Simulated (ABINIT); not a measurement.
A calculation with ABINIT 10.8.3 (patched build) of MgSe (ASE script, Cartesian positions):

Contents of run.py:

```python
import json, os
import numpy as np
from ase.units import GPa
from ase.calculators.abinit import Abinit, AbinitProfile
from ase.io import read

atoms = read('MgSe.xyz')

profile = AbinitProfile(command='abinit', pp_paths=[os.path.abspath('pseudos')])
params = dict(
    pps='pawxml', xc='PBE',
    ecut=517.0163,
    pawecutdg=1034.0327,
    kptopt=1,
    ngkpt=[7, 7, 4],
    nshiftk=1,
    shiftk=[0.0, 0.0, 0.0],
    ixc=11,
    nband=20,
    occopt=3,
    tsmear=0.05,
    nstep=100,
    tolvrs=1e-09,
    prtwf=0,
    prtden=0,
)

atoms.calc = Abinit(profile=profile, directory='run', **params)
energy = atoms.get_potential_energy()
forces = atoms.get_forces()
stress = atoms.get_stress()
print(f'energy {energy:.6f} eV')
print('forces (eV/A)')
print(np.round(forces, 5))
print('stress (GPa, Voigt, tension positive)', np.round(stress / GPa, 4))
json.dump(dict(energy=energy, forces=forces.tolist(), stress=stress.tolist(), cell=atoms.cell.tolist(), frac=atoms.get_scaled_positions(wrap=False).tolist()), open('results.json', 'w'))
```

The input MgSe.xyz:

```xyz
4
Lattice="4.2214672133 0.0000000000 0.0000000000 -2.1107336067 3.6558978480 0.0000000000 0.0000000000 0.0000000000 6.8167178300" Properties=species:S:1:pos:R:3 pbc="T T T"
Se    -0.0000000002      2.4372652321      2.5677741699
Se     2.1107336068      1.2186326159      5.9761330849
Mg    -0.0000000002      2.4372652321      6.8052128463
Mg     2.1107336068      1.2186326159      3.3968539313
```

Potentials or basis: JTH PAW PBE v2.0.

Launch:

```console
$ python run.py
```

The cell comes from a database or a generator and needn't be the stable form of this composition.

Problem. Write the same calculation in another form: native input, structure from a POSCAR.

Solution. As run:

run.abi

```
# Pseudopotentials
pp_dirpath "./"
pseudos "Se.GGA_PBE-JTH.xml, Mg.GGA_PBE-JTH.xml"

# Structure
structure "poscar:POSCAR"
natom 4

# Plane-wave basis
ecut 19.0
pawecutdg 38.0

# k points
kptopt 1
ngkpt 7 7 4
nshiftk 1
shiftk 0.0 0.0 0.0

# Exchange and correlation
ixc 11

# Bands and occupations
nband 20
occopt 3
tsmear 0.05 eV

# SCF cycle
nstep 100
tolvrs 1.0e-9

# Output
iomode 3
prtwf 0
prtden 0
prteig 0
prtebands 0
enunit 1
```

POSCAR

```
MgSe
1.0
    4.2214672133      0.0000000000      0.0000000000
   -2.1107336067      3.6558978480      0.0000000000
    0.0000000000      0.0000000000      6.8167178300
Se Mg
2 2
Direct
    0.3333333333      0.6666666667      0.3766877600  Se
    0.6666666667      0.3333333333      0.8766877600  Se
    0.3333333333      0.6666666667      0.9983122400  Mg
    0.6666666667      0.3333333333      0.4983122400  Mg
```

Potentials or basis: JTH PAW PBE v2.0.

Command:

```sh
$ abinit run.abi > log 2>&1
```

Both were run:

|  | ASE script, Cartesian positions | native input, structure from a POSCAR |
| --- | --- | --- |
| Pressure | 1.0 GPa | 1.0 GPa |
| Largest force | 0.018 eV/Å | 0.018 eV/Å |
| Band gap on the k mesh | 2.67 eV, direct | 2.67 eV, direct |
| Valence electrons inside the program's atomic spheres | Se 4.06; Mg 8.21 | Se 4.06; Mg 8.21 |

Keys that steer only the numerical path or the files written may differ.

Two timed runs behind this (PBE single point; inputs of 4 atoms) took 38 s of wall time each, on one thread of Arm Neoverse V2. The hosts were shared, so the times are rough.
